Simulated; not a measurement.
Run this with the program, Python API and show what comes out.

`cohesive_csh.py`:
```python
# -*- coding: utf-8 -*-
"""Cohesive energy of CsH from free atoms."""

from collections import Counter
import warnings

import dft as az

PHASES = {
    "CsH": (
        [(0.0, 3.188, 3.188), (3.188, 0.0, 3.188), (3.188, 3.188, 0.0)],
        [
            ("Cs", (0.0, 0.0, 0.0)),
            ("H", (0.5, 0.5, 0.5)),
        ],
    ),
}


def build(vectors, sites):
    crystal = az.Crystal(lattice=az.Lattice.of(vectors))
    for symbol, position in sites:
        crystal = crystal.atom(symbol, position)
    return crystal


def counts(outcome):
    return Counter(site.symbol for site in outcome.lattice.sites)

UNPAIRED = {"Cs": 1, "H": 1}  # unpaired electrons of the free atoms


def solve(name, crystal):
    calc = (
        crystal.calculation()
        .functional("pbesol")
        .scf(tolerance=1e-08)
        .basis(520)
        .kpoints(spacing=0.4)
        .occupations("gaussian", width=0.02)
    )
    if name.endswith(" atom"):
        calc = calc.kpoints(1, 1, 1).occupations("fermi_dirac", width=0.01)
        if UNPAIRED[name.split()[0]]:
            calc = calc.spin("collinear")
        return calc.run(threads=1, backend="cpu")
    calc = calc.relax(force_tolerance=0.01, cell=True)
    return calc.run(threads=1, backend="cpu")


def main():
    warnings.simplefilter("ignore", az.DeckWarning)

    phases = {name: build(*cell) for name, cell in PHASES.items()}
    # a box with unlike edges lets an open shell break the spherical symmetry
    for element, moment in UNPAIRED.items():
        phases[f"{element} atom"] = az.Lattice.orthorhombic(10.0, 10.5, 11.0).atom(element, (0.5, 0.5, 0.5), moment=moment or None)

    done = {name: solve(name, crystal) for name, crystal in phases.items()}

    print({element: round(done[f"{element} atom"].report["magnetization_mub"], 2) for element in UNPAIRED}, "muB on the free atoms")
    solid = done["CsH"]
    n = counts(solid)
    binding = (sum(k * done[f"{e} atom"].report["energy_sigma0_ev"] for e, k in n.items()) - solid.report["energy_sigma0_ev"]) / sum(n.values())
    print(f"cohesive energy {binding:.3f} eV/atom = {96.4853 * binding:.0f} kJ/mol of atoms (no zero-point energy)")


if __name__ == "__main__":
    main()
```

Running `python cohesive_csh.py` prints:
```text
{'Cs': 1.0, 'H': 1.0} muB on the free atoms
cohesive energy 1.698 eV/atom = 164 kJ/mol of atoms (no zero-point energy)
```

Caveats:
- Other magnetic orders than the one started from may lie lower.
- The k-point mesh is coarse, and energy and stress weren't tested for convergence.
- The program warned that this SCF threshold is loose for forces or stresses.
- The cells come from databases of deposited and of computed structures, and not all need be stable phases.
- Free atoms in a box carry small image and symmetry errors, and spin-orbit coupling is left out.
- The script silences the warnings on its input, which a real study should read.
- Timing: 70 s on 1 thread of Arm Neoverse V2, on a shared host, peak memory 1.1 GiB.

(A comment or docstring line of the script was reworded after the run, the code is as it ran; lines on the test bed's own set-up are left out of the output.)
